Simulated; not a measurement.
MnSn$_{2}$: do energies and stresses tell the same story?

Level of theory: DFT PBE, scalar-relativistic, plane waves, PAW.

Cutoff 420 eV; k points 8×8×8 on the computed 6-atom cell (Γ-centred); Gaussian smearing, width 0.10 eV; collinear spin from starting moments 2.73 2.73 0 0 0 0 μB.

Relaxed cell: I4/mcm, a = 6.645 Å, b = 6.645 Å, c = 5.413 Å, α = 90.00°, β = 90.00°, γ = 90.00°, 6 atoms in the primitive cell. Whether it is the stable form of this composition wasn't checked.

Energies at zero smearing and pressures from the stress tensor, at volumes with shape and atoms relaxed:
```json
{"V (Å³/atom)": "18.721", "E − E(first) (meV/atom)": "0.00", "P (GPa)": "5.26"}
{"V (Å³/atom)": "19.319", "E − E(first) (meV/atom)": "-13.60", "P (GPa)": "2.22"}
{"V (Å³/atom)": "19.916", "E − E(first) (meV/atom)": "-17.50", "P (GPa)": "-0.01"}
{"V (Å³/atom)": "20.514", "E − E(first) (meV/atom)": "-14.11", "P (GPa)": "-1.83"}
{"V (Å³/atom)": "21.111", "E − E(first) (meV/atom)": "-4.27", "P (GPa)": "-3.29"}
```

Problem. Check P = −dE/dV between neighbouring volumes, and get the bulk modulus from the pressures alone.

Solution. With 1 eV/Å³ = 160.2 GPa:
```csv
middle V (Å³/atom),−ΔE/ΔV (GPa),mean P (GPa)
19.020,3.648,3.741
19.618,1.045,1.107
20.215,-0.910,-0.915
20.813,-2.640,-2.556
```

The two differ by 0.09 GPa at most. The mean of two end pressures misses the average over a step by about ΔV² P″/12, up to 0.09 GPa here; with that taken off 0.05 GPa remains, from the smearing term (the stress is the derivative of the free energy), the finite cutoff, the mesh or the relaxation's tolerance. The largest site moment goes from 2.24 to 2.74 μB along the series, which bends P(V). Around V = 19.916 Å³/atom, the two neighbours give B = −V ΔP/ΔV = 19.916 × 4.05 / 1.195 = 67.4 GPa, against B0 = 68.2 GPa from the Birch–Murnaghan fit of the energies.

Only parallel moments were tried here.

Only this magnetic start was tried.

Cost: 6 runs of about 17 core-minutes in all, on Intel Xeon Platinum 8488C (Sapphire Rapids) (shared hosts).